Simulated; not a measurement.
A strain series on SiO2 (P3_121) from a database structure with r2SCAN; the unstrained cell is the r2SCAN minimum. Calculated for a static, non-magnetic cell.

Input of the unstrained run:
```yaml
crystal:
  lattice:
    - [4.9195450082, 0.0, 0.0]
    - [-2.4597725041, 4.2604509522, 0.0]
    - [0.0, 0.0, 5.414954432]
  atoms:
    - { symbol: Si, position: [0.5311140444, 0.5311140444, 0.0] }
    - { symbol: Si, position: [0.0, 0.4688859556, 0.6666666667] }
    - { symbol: Si, position: [0.4688859556, 0.0, 0.3333333333] }
    - { symbol: O, position: [0.2691838883, 0.4131153192, 0.7844201673] }
    - { symbol: O, position: [0.5868846808, 0.8560685691, 0.1177535006] }
    - { symbol: O, position: [0.1439314309, 0.7308161117, 0.4510868339] }
    - { symbol: O, position: [0.4131153192, 0.2691838883, 0.2155798327] }
    - { symbol: O, position: [0.7308161117, 0.1439314309, 0.5489131661] }
    - { symbol: O, position: [0.8560685691, 0.5868846808, 0.8822464994] }
kpoints:
  mp_grid: { grid: [6, 6, 6] }
  band_path:
    path:
      - [0.0, 0.0, 0.0]
      - [0.5, 0.0, 0.0]
      - [0.3333333333, 0.3333333333, 0.0]
      - [0.0, 0.0, 0.5]
      - [0.5, 0.0, 0.5]
      - [0.3333333333, 0.3333333333, 0.5]
      - [0.0, 0.0, 0.05]
    npoints: 1
hamiltonian:
  xc: r2scan
scf:
  occupations: { method: fixed }
  n_extra_bands: 6
output:
  forces: true
  stress: true
  eigenvalues: true
  write_density: true
  write_potential: true
  elf: true
  volumetric_format: npy
```

Its main results, and the levels near the gap at the points of the path (eV from the Fermi energy, bands numbered from 0, names kept under strain):
```
Crystal: 9 atoms, lattice volume = 113.495 Å³
Basis set: ecut = 500 eV, 2869 PW (Γ)
Symmetry: 6 space group operations
Space group: P3121 (ITA 152)
k-points: 34 of 216 (time reversal used)
Free energy (F): -5340.290163 eV
Fermi energy:    2.048815 eV
--- Forces (eV/Å), atoms counted from 1 ---
  atom   1  Si    -0.00026    -0.00045      0.00000
  atom   2  Si    -0.00026      0.00045      0.00000
  atom   3  Si      0.00052      0.00000      0.00000
  atom   4  O       0.00163    -0.00001      0.00139
  atom   5  O     -0.00081      0.00142      0.00139
  atom   6  O     -0.00083    -0.00141      0.00139
  atom   7  O     -0.00083      0.00141    -0.00139
  atom   8  O     -0.00081    -0.00142    -0.00139
  atom   9  O       0.00163      0.00001    -0.00139
--- Stress (GPa, compression-positive) ---
        0.029961       0.000000       0.000000
        0.000000       0.029961       0.000000
        0.000000       0.000000       0.032940
  P = ⅓ Tr σ = 0.0310 GPa (0.310 kbar)
```
```tsv
point	band_21	band_22	band_23	band_24	band_25	band_26
Γ	-0.719	-0.304	-0.304	6.601	10.087	10.087
M	-0.777	-0.273	-0.039	8.975	9.703	10.501
K	-0.440	-0.440	0.000	9.642	9.642	10.169
A	-0.233	-0.233	-0.089	8.606	8.606	9.761
L	-0.854	-0.603	-0.188	9.788	10.215	10.343
H	-0.766	-0.582	-0.582	9.930	10.517	10.517
(0,0,0.050)	-0.712	-0.331	-0.259	6.627	10.053	10.110
```

Epitaxial -3.0 % in the xy plane, free normal strain +0.80 %. The input changes in these blocks:
```yaml
crystal:
  lattice:
    - [4.771958658, 0.0, 0.0]
    - [-2.385979329, 4.1326374236, 0.0]
    - [0.0, 0.0, 5.4585257577]
  atoms:
    - { symbol: Si, position: [0.5387669045, 0.5387669045, 0.0] }
    - { symbol: Si, position: [0.0, 0.4612330955, 0.6666666667] }
    - { symbol: Si, position: [0.4612330955, 0.0, 0.3333333333] }
    - { symbol: O, position: [0.2832218426, 0.4078653618, 0.7758452094] }
    - { symbol: O, position: [0.5921346382, 0.8753564808, 0.1091785428] }
    - { symbol: O, position: [0.1246435192, 0.7167781574, 0.4425118761] }
    - { symbol: O, position: [0.4078653618, 0.2832218426, 0.2241547906] }
    - { symbol: O, position: [0.7167781574, 0.1246435192, 0.5574881239] }
    - { symbol: O, position: [0.8753564808, 0.5921346382, 0.8908214572] }
output:
  forces: true
  stress: true
  eigenvalues: true
```

```
Crystal: 9 atoms, lattice volume = 107.646 Å³
Basis set: ecut = 500 eV, 2689 PW (Γ)
Symmetry: 6 space group operations
Space group: P3121 (ITA 152)
k-points: 34 of 216 (time reversal used)
Free energy (F): -5340.226084 eV
Fermi energy:    2.538430 eV
--- Forces (eV/Å), atoms counted from 1 ---
  atom   1  Si    -0.00245    -0.00425      0.00000
  atom   2  Si    -0.00245      0.00425      0.00000
  atom   3  Si      0.00491      0.00000      0.00000
  atom   4  O       0.00041    -0.00388      0.00033
  atom   5  O       0.00316      0.00229      0.00033
  atom   6  O     -0.00356      0.00159      0.00033
  atom   7  O     -0.00356    -0.00159    -0.00033
  atom   8  O       0.00316    -0.00229    -0.00033
  atom   9  O       0.00041      0.00388    -0.00033
--- Stress (GPa, compression-positive) ---
        3.179230       0.000000       0.000000
        0.000000       3.179230       0.000000
        0.000000       0.000000       0.006196
  P = ⅓ Tr σ = 2.1216 GPa (21.216 kbar)
```
```tsv
point	band_21	band_22	band_23	band_24	band_25	band_26
Γ	-0.840	-0.221	-0.221	6.798	10.188	10.188
M	-0.685	-0.309	-0.033	9.287	10.002	10.549
K	-0.433	-0.433	0.000	9.856	9.856	10.416
A	-0.318	-0.318	-0.061	8.854	8.854	9.902
L	-0.871	-0.561	-0.111	10.045	10.381	10.525
H	-0.725	-0.515	-0.515	10.181	10.719	10.719
(0,0,0.050)	-0.833	-0.235	-0.195	6.825	10.119	10.244
```

r2SCAN: the gap goes from 6.601 to 6.798 eV (+0.197 eV).

Another run changes these blocks:
```yaml
crystal:
  lattice:
    - [4.821154108, 0.0, 0.0]
    - [-2.410577054, 4.1752419331, 0.0]
    - [0.0, 0.0, 5.4426494507]
  atoms:
    - { symbol: Si, position: [0.5363867441, 0.5363867441, 0.0] }
    - { symbol: Si, position: [0.0, 0.4636132559, 0.6666666667] }
    - { symbol: Si, position: [0.4636132559, 0.0, 0.3333333333] }
    - { symbol: O, position: [0.2788433492, 0.4096682686, 0.7783073771] }
    - { symbol: O, position: [0.5903317314, 0.8691750807, 0.1116407104] }
    - { symbol: O, position: [0.1308249193, 0.7211566508, 0.4449740438] }
    - { symbol: O, position: [0.4096682686, 0.2788433492, 0.2216926229] }
    - { symbol: O, position: [0.7211566508, 0.1308249193, 0.5550259562] }
    - { symbol: O, position: [0.8691750807, 0.5903317314, 0.8883592896] }
output:
  forces: true
  stress: true
  eigenvalues: true
```

```
Crystal: 9 atoms, lattice volume = 109.558 Å³
Basis set: ecut = 500 eV, 2785 PW (Γ)
Symmetry: 6 space group operations
Space group: P3121 (ITA 152)
k-points: 34 of 216 (time reversal used)
Free energy (F): -5340.262171 eV
Fermi energy:    2.371863 eV
--- Forces (eV/Å), atoms counted from 1 ---
  atom   1  Si      0.00002      0.00003      0.00000
  atom   2  Si      0.00002    -0.00003      0.00000
  atom   3  Si    -0.00003      0.00000      0.00000
  atom   4  O     -0.00008    -0.00008    -0.00005
  atom   5  O       0.00011    -0.00003    -0.00005
  atom   6  O     -0.00003      0.00011    -0.00005
  atom   7  O     -0.00003    -0.00011      0.00005
  atom   8  O       0.00011      0.00003      0.00005
  atom   9  O     -0.00008      0.00008      0.00005
--- Stress (GPa, compression-positive) ---
        2.037255       0.000000       0.000000
        0.000000       2.037255       0.000000
        0.000000       0.000000       0.026944
  P = ⅓ Tr σ = 1.3672 GPa (13.672 kbar)
```
```tsv
point	band_21	band_22	band_23	band_24	band_25	band_26
Γ	-0.806	-0.250	-0.250	6.733	10.165	10.165
M	-0.717	-0.294	-0.039	9.189	9.906	10.553
K	-0.437	-0.437	0.000	9.793	9.793	10.338
A	-0.292	-0.292	-0.071	8.772	8.772	9.852
L	-0.880	-0.578	-0.138	9.962	10.329	10.463
H	-0.741	-0.539	-0.539	10.098	10.660	10.660
(0,0,0.050)	-0.799	-0.268	-0.218	6.760	10.109	10.210
```

Task: Which strain is this, and what did it do?

Result: Epitaxial -2.0 % in the xy plane, free normal strain +0.51 %, atoms relaxed again. r2SCAN: the gap goes from 6.601 to 6.733 eV (+0.132 eV).

Epitaxial -1.0 % in the xy plane, free normal strain +0.27 %. The input changes in these blocks:
```yaml
crystal:
  lattice:
    - [4.8703495581, 0.0, 0.0]
    - [-2.4351747791, 4.2178464426, 0.0]
    - [0.0, 0.0, 5.4294907374]
  atoms:
    - { symbol: Si, position: [0.5338548386, 0.5338548386, 0.0] }
    - { symbol: Si, position: [0.0, 0.4661451614, 0.6666666667] }
    - { symbol: Si, position: [0.4661451614, 0.0, 0.3333333333] }
    - { symbol: O, position: [0.2742061731, 0.4114922262, 0.7811820474] }
    - { symbol: O, position: [0.5885077738, 0.8627139469, 0.1145153808] }
    - { symbol: O, position: [0.1372860531, 0.7257938269, 0.4478487141] }
    - { symbol: O, position: [0.4114922262, 0.2742061731, 0.2188179526] }
    - { symbol: O, position: [0.7257938269, 0.1372860531, 0.5521512859] }
    - { symbol: O, position: [0.8627139469, 0.5885077738, 0.8854846192] }
output:
  forces: true
  stress: true
  eigenvalues: true
```

```
Crystal: 9 atoms, lattice volume = 111.535 Å³
Basis set: ecut = 500 eV, 2845 PW (Γ)
Symmetry: 6 space group operations
Space group: P3121 (ITA 152)
k-points: 34 of 216 (time reversal used)
Free energy (F): -5340.283198 eV
Fermi energy:    2.206186 eV
--- Forces (eV/Å), atoms counted from 1 ---
  atom   1  Si    -0.00043    -0.00074      0.00000
  atom   2  Si    -0.00043      0.00074      0.00000
  atom   3  Si      0.00086      0.00000      0.00000
  atom   4  O       0.00006    -0.00120      0.00015
  atom   5  O       0.00101      0.00065      0.00015
  atom   6  O     -0.00106      0.00055      0.00015
  atom   7  O     -0.00106    -0.00055    -0.00015
  atom   8  O       0.00101    -0.00065    -0.00015
  atom   9  O       0.00006      0.00120    -0.00015
--- Stress (GPa, compression-positive) ---
        0.984585       0.000000       0.000000
        0.000000       0.984585       0.000000
        0.000000       0.000000       0.001926
  P = ⅓ Tr σ = 0.6570 GPa (6.570 kbar)
```
```tsv
point	band_21	band_22	band_23	band_24	band_25	band_26
Γ	-0.764	-0.278	-0.278	6.667	10.131	10.131
M	-0.748	-0.282	-0.041	9.084	9.805	10.546
K	-0.440	-0.440	0.000	9.722	9.722	10.254
A	-0.263	-0.263	-0.080	8.688	8.688	9.804
L	-0.877	-0.591	-0.163	9.875	10.272	10.403
H	-0.754	-0.561	-0.561	10.013	10.592	10.592
(0,0,0.050)	-0.757	-0.299	-0.239	6.693	10.086	10.164
```

r2SCAN: the gap goes from 6.601 to 6.667 eV (+0.066 eV).

Epitaxial +1.0 % in the xy plane, free normal strain -0.19 %. The input changes in these blocks:
```yaml
crystal:
  lattice:
    - [4.9687404583, 0.0, 0.0]
    - [-2.4843702291, 4.3030554617, 0.0]
    - [0.0, 0.0, 5.4047310113]
  atoms:
    - { symbol: Si, position: [0.5280600005, 0.5280600005, 0.0] }
    - { symbol: Si, position: [0.0, 0.4719399995, 0.6666666667] }
    - { symbol: Si, position: [0.4719399995, 0.0, 0.3333333333] }
    - { symbol: O, position: [0.2635845568, 0.4146935438, 0.7883813796] }
    - { symbol: O, position: [0.5853064562, 0.848891013, 0.1217147129] }
    - { symbol: O, position: [0.151108987, 0.7364154432, 0.4550480463] }
    - { symbol: O, position: [0.4146935438, 0.2635845568, 0.2116186204] }
    - { symbol: O, position: [0.7364154432, 0.151108987, 0.5449519537] }
    - { symbol: O, position: [0.848891013, 0.5853064562, 0.8782852871] }
output:
  forces: true
  stress: true
  eigenvalues: true
```

```
Crystal: 9 atoms, lattice volume = 115.557 Å³
Basis set: ecut = 500 eV, 2881 PW (Γ)
Symmetry: 6 space group operations
Space group: P3121 (ITA 152)
k-points: 34 of 216 (time reversal used)
Free energy (F): -5340.284069 eV
Fermi energy:    1.889111 eV
--- Forces (eV/Å), atoms counted from 1 ---
  atom   1  Si      0.00010      0.00017      0.00000
  atom   2  Si      0.00010    -0.00017      0.00000
  atom   3  Si    -0.00020      0.00000      0.00000
  atom   4  O     -0.00040    -0.00022    -0.00018
  atom   5  O       0.00039    -0.00023    -0.00018
  atom   6  O       0.00001      0.00045    -0.00018
  atom   7  O       0.00001    -0.00045      0.00018
  atom   8  O       0.00039      0.00023      0.00018
  atom   9  O     -0.00040      0.00022      0.00018
--- Stress (GPa, compression-positive) ---
       -0.867323       0.000000       0.000000
        0.000000      -0.867323       0.000000
        0.000000       0.000000      -0.001026
  P = ⅓ Tr σ = -0.5786 GPa (-5.786 kbar)
```
```tsv
point	band_21	band_22	band_23	band_24	band_25	band_26
Γ	-0.662	-0.329	-0.329	6.533	10.033	10.033
M	-0.807	-0.267	-0.032	8.857	9.596	10.456
K	-0.439	-0.439	0.000	9.554	9.554	10.079
A	-0.199	-0.199	-0.099	8.522	8.522	9.717
L	-0.825	-0.614	-0.212	9.696	10.150	10.284
H	-0.776	-0.601	-0.601	9.843	10.439	10.439
(0,0,0.050)	-0.656	-0.362	-0.276	6.559	10.009	10.047
```

r2SCAN: the gap goes from 6.601 to 6.533 eV (-0.068 eV).

Timing: 5 timed runs behind this (r2SCAN single point; inputs of 9 atoms) took 9.8 to 11 s of wall time each (median 10 s), on 2 threads of AMD EPYC 7R13 (Zen 3). Launch command: `dft run input.yaml --threads 2 --pin off --max-ram 20275MiB --backend cpu --events-out ev --progress --plain --runs-dir out`. The hosts were shared with other jobs. The program was a development build.
